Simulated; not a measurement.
Geometry optimisation: input, command and trajectory.

```yaml
crystal:
  lattice:
    - [6.7282818617, 0.0, 0.0]
    - [-3.3641409309, 5.826863016, 0.0]
    - [0.0, 0.0, 5.8538071205]
  atoms:
    - { symbol: Ti, position: [0.0, 0.0, 0.0] }
    - { symbol: Ti, position: [0.0, 0.5, 0.0] }
    - { symbol: Ti, position: [0.5, 0.0, 0.0] }
    - { symbol: Ti, position: [0.5, 0.5, 0.0] }
    - { symbol: S, position: [0.1677590958, 0.3355181917, 0.2470159006] }
    - { symbol: S, position: [0.1677590958, 0.8322409042, 0.2470159006] }
    - { symbol: S, position: [0.6666666667, 0.3333333333, 0.2444436934] }
    - { symbol: S, position: [0.6644818083, 0.8322409042, 0.2470159006] }
    - { symbol: S, position: [0.3355181917, 0.1677590958, 0.7529840994] }
    - { symbol: S, position: [0.3333333333, 0.6666666667, 0.7555563066] }
    - { symbol: S, position: [0.8322409042, 0.1677590958, 0.7529840994] }
    - { symbol: S, position: [0.8322409042, 0.6644818083, 0.7529840994] }
    - { symbol: Li, position: [0.0, 0.0, 0.5] }
basis:
  ecutwfc: 420
kpoints:
  mp_grid: { grid: [6, 6, 6] }
hamiltonian:
  xc: pbe
  dispersion: d3bj
scf:
  occupations: { method: gaussian, width: 0.1 }
output:
  forces: true
  stress: true
  eigenvalues: true
relax:
  adjacent_minimum: "off"
  f_tol: 0.025
  max_steps: 70
  cell: { stress_tol: 0.12 }
```

```bash
dft run input.yaml --threads 2 --pin off --max-ram 5120MiB --backend cpu --events-out ev --progress --plain --runs-dir out
```

Level of theory: DFT PBE+D3(BJ), scalar-relativistic, plane waves, PAW.

Of 4 frames 4 are shown, positions in Å and forces in eV/Å; the SCF threshold varies from step to step. Steps run on the plane waves of an earlier cell, with a Pulay correction in the pressure. The basis is chosen afresh for the last frame, the zero of the energies, and can be on the way; energy and pressure step there, also at an unchanged geometry.

```xyz
13
Lattice="6.7283 0.0000 0.0000 -3.3641 5.8269 0.0000 0.0000 0.0000 5.8538" Properties=species:S:1:pos:R:3:forces:R:3 pbc="T T T" step=1 free_energy_over_end_meV_per_atom=0.03 pressure_GPa=-0.09
Ti    0.0000    0.0000    0.0000    0.0000    0.0000    0.0000
Ti   -1.6821    2.9134    0.0000    0.0000    0.0000    0.0000
Ti    3.3641    0.0000    0.0000    0.0000    0.0000    0.0000
Ti    1.6821    2.9134    0.0000    0.0000    0.0000    0.0000
S     0.0000    1.9550    1.4460    0.0000    0.0030   -0.0020
S    -1.6710    4.8494    1.4460    0.0020   -0.0010   -0.0020
S     3.3641    1.9423    1.4309    0.0000    0.0000    0.0130
S     1.6710    4.8494    1.4460   -0.0020   -0.0010   -0.0020
S     1.6931    0.9775    4.4078    0.0020    0.0010    0.0020
S     0.0000    3.8846    4.4229    0.0000    0.0000   -0.0130
S     5.0352    0.9775    4.4078   -0.0020    0.0010    0.0020
S     3.3641    3.8718    4.4078    0.0000   -0.0030    0.0020
Li    0.0000    0.0000    2.9269    0.0000    0.0000    0.0000
13
Lattice="6.7143 0.0000 0.0000 -3.3571 5.8147 0.0000 0.0000 0.0000 5.8691" Properties=species:S:1:pos:R:3:forces:R:3 pbc="T T T" step=2 free_energy_over_end_meV_per_atom=0.02 pressure_GPa=0.02
Ti    0.0000    0.0000    0.0000    0.0000    0.0000    0.0000
Ti   -1.6786    2.9074    0.0000    0.0000    0.0000    0.0000
Ti    3.3571    0.0000    0.0000    0.0000    0.0000    0.0000
Ti    1.6786    2.9074    0.0000    0.0000    0.0000    0.0000
S     0.0000    1.9515    1.4500    0.0000    0.0010   -0.0200
S    -1.6671    4.8390    1.4500    0.0010    0.0000   -0.0200
S     3.3571    1.9382    1.4364    0.0000    0.0000   -0.0160
S     1.6671    4.8390    1.4500   -0.0010    0.0000   -0.0200
S     1.6900    0.9757    4.4191    0.0010    0.0000    0.0200
S     0.0000    3.8765    4.4328    0.0000    0.0000    0.0160
S     5.0243    0.9757    4.4191   -0.0010    0.0000    0.0200
S     3.3571    3.8633    4.4191    0.0000   -0.0010    0.0200
Li    0.0000    0.0000    2.9346    0.0000    0.0000    0.0000
13
Lattice="6.7205 0.0000 0.0000 -3.3603 5.8201 0.0000 0.0000 0.0000 5.8640" Properties=species:S:1:pos:R:3:forces:R:3 pbc="T T T" step=3 free_energy_over_end_meV_per_atom=0.00 pressure_GPa=0.00
Ti    0.0000    0.0000    0.0000    0.0000    0.0000    0.0000
Ti   -1.6801    2.9101    0.0000    0.0000    0.0000    0.0000
Ti    3.3603    0.0000    0.0000    0.0000    0.0000    0.0000
Ti    1.6801    2.9101    0.0000    0.0000    0.0000    0.0000
S     0.0000    1.9530    1.4476    0.0000    0.0010   -0.0020
S    -1.6689    4.8436    1.4476    0.0010    0.0000   -0.0020
S     3.3603    1.9400    1.4337    0.0000    0.0000    0.0010
S     1.6689    4.8436    1.4476   -0.0010    0.0000   -0.0020
S     1.6914    0.9765    4.4165    0.0010    0.0000    0.0020
S     0.0000    3.8801    4.4303    0.0000    0.0000   -0.0010
S     5.0291    0.9765    4.4165   -0.0010    0.0000    0.0020
S     3.3603    3.8671    4.4165    0.0000   -0.0010    0.0020
Li    0.0000    0.0000    2.9320    0.0000    0.0000    0.0000
13
Lattice="6.7205 0.0000 0.0000 -3.3603 5.8201 0.0000 0.0000 0.0000 5.8640" Properties=species:S:1:pos:R:3:forces:R:3 pbc="T T T" step=4 free_energy_over_end_meV_per_atom=0.00 pressure_GPa=0.00
Ti    0.0000    0.0000    0.0000    0.0000    0.0000    0.0000
Ti   -1.6801    2.9101    0.0000    0.0000    0.0000    0.0000
Ti    3.3603    0.0000    0.0000    0.0000    0.0000    0.0000
Ti    1.6801    2.9101    0.0000    0.0000    0.0000    0.0000
S     0.0000    1.9530    1.4476    0.0000    0.0010   -0.0020
S    -1.6689    4.8436    1.4476    0.0010    0.0000   -0.0020
S     3.3603    1.9400    1.4337    0.0000    0.0000    0.0010
S     1.6689    4.8436    1.4476   -0.0010    0.0000   -0.0020
S     1.6914    0.9765    4.4165    0.0010    0.0000    0.0020
S     0.0000    3.8801    4.4303    0.0000    0.0000   -0.0010
S     5.0291    0.9765    4.4165   -0.0010    0.0000    0.0020
S     3.3603    3.8671    4.4165    0.0000   -0.0010    0.0020
Li    0.0000    0.0000    2.9320    0.0000    0.0000    0.0000
```

Time: 30 s on 2 threads of Intel(R) Xeon(R) 6975P-C (Granite Rapids), on a shared host, peak memory 0.85 GiB.

Spin polarisation was left out, and a magnetic state may lie lower.